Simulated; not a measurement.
**LaSi3Ir: the effect of dispersion**

The system is LaSi3Ir.

```
CELL_PARAMETERS angstrom
-2.13900 2.13900 4.91500
2.13900 -2.13900 4.91500
2.13900 2.13900 -4.91500
ATOMIC_POSITIONS crystal
Ir 0.65530 0.65530 0.00000
La 0.00000 0.00000 0.00000
Si 0.41120 0.41120 0.00000
Si 0.26150 0.76150 0.50000
Si 0.76150 0.26150 0.50000
```

Alike in all runs:

```yaml
Program: an electronic-structure code
Task: relaxation of cell and atoms
Functional: PBE
Potentials_or_basis: built-in PAW
Cutoff: "420 eV (not typed: the program's choice for these potentials)"
k_mesh: 7 × 7 × 7
Occupations: fermi-dirac, width 0.05 eV
Spin: no spin polarisation
```

Each run relaxes the cell or the atoms first.

```csv
dispersion,relaxed volume (Å³/atom),relaxed volume (Å³/atom)
none,?,?
D3(BJ),17.67,17.67
D4,17.68,17.68
```

**Question.** What does the run with dispersion none give?

**Answer.** Relaxed volume 18.28 Å³/atom; relaxed volume 18.28 Å³/atom.

Caveats: the plane-wave basis is chosen anew once the cell has moved, so the energies of steps on either side of that aren't comparable; pairwise dispersion overbinds metals, which lowers pressure and volume (some runs).

Wall-clock times with 5 atoms in the input: PBE cell relaxation, 64 s; PBE+D3(BJ) cell relaxation, 66 s; PBE+D4 cell relaxation, 68 s. They ran on 2 threads of Arm Neoverse N1. This isn't a like-for-like benchmark. The hosts were shared, so the times are rough. The program was a development build.
